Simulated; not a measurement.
## Li2GeF6 — field gradients at the nuclei

The cell is a computed structure from the Materials Project (it need not be an observed phase).

```cif
data_Li2GeF6
_symmetry_space_group_name_H-M 'P4_2/mnm'
_symmetry_Int_Tables_number 136
_cell_length_a 4.5379
_cell_length_b 4.5379
_cell_length_c 8.7233
_cell_angle_alpha 90.000
_cell_angle_beta 90.000
_cell_angle_gamma 90.000
loop_
_atom_site_label
_atom_site_type_symbol
_atom_site_symmetry_multiplicity
_atom_site_Wyckoff_symbol
_atom_site_fract_x
_atom_site_fract_y
_atom_site_fract_z
Li Li 4 e 0.0000 0.0000 0.3379
Ge Ge 2 a 0.0000 0.0000 0.0000
F7 F 4 f 0.2176 0.7824 0.5000
F8 F 8 j 0.6917 0.6917 0.6520
```

One atom of each set is listed.

Level of theory: DFT, PBE, plane waves and PAW, scalar-relativistic, 420 eV cutoff, Γ-centred 5×5×3 k-points, Fermi–Dirac smearing 0.02 eV.

C_Q = eQV_zz/h, which is 24.18 MHz for Q = 1 b and V_zz = 10²¹ V/m²; η = (V_xx − V_yy)/V_zz.

Li-6: I = 1, Q = -0.8080 mb; 73Ge: I = 9/2, Q = -196.0 mb. Q values from Pyykkö, Mol. Phys. 116, 1328 (2018).

(1) Give the quadrupolar parameters of the distinct sites.

Answers

(1) 

```json
{"site": "Li", "atoms": "4", "first shell": "6 F at 1.98–2.04 Å", "V_zz (10²¹ V/m²)": "0.051", "η": "0.42", "C_Q (MHz)": "-0.001"}
{"site": "Ge", "atoms": "2", "first shell": "6 F at 1.81 Å", "V_zz (10²¹ V/m²)": "-1.33", "η": "0.33", "C_Q (MHz)": "6.31"}
{"site": "F7", "atoms": "4", "first shell": "1 Ge at 1.81 Å, 2 Li at 1.99 Å", "V_zz (10²¹ V/m²)": "14.35", "η": "0.22", "C_Q (MHz)": "–"}
{"site": "F8", "atoms": "8", "first shell": "1 Ge at 1.81 Å, 2 Li at 1.98–2.04 Å", "V_zz (10²¹ V/m²)": "13.71", "η": "0.29", "C_Q (MHz)": "–"}
```

At F7 and F8 V_zz points along its shortest bond, to Ge (within 2°) in each case.

F has no stable isotope with a ground-state quadrupole moment in the table, so no C_Q is given.

At this cell the PBE pressure is 6 GPa, so with PBE the cell would grow if it were relaxed. The entry's cell may itself be off. The largest force is 0.3 eV/Å, so the atoms aren't at the calculated equilibrium and relaxing them would move these values. With these PAW files V_zz is typically within 2 to 3 % of all-electron values, but misses above 10 % occur on Li.

The run took 18 s of wall time (17 s of CPU time) and 0.58 GiB at its peak, on 1 thread of Intel Xeon Platinum 8259CL CPU @ 2.50GHz (Skylake/Cascade Lake) (x86_64; 44 cores open to the job, memory cap 2.5 GiB, no GPU), a shared host with a load of 0.5 a core.
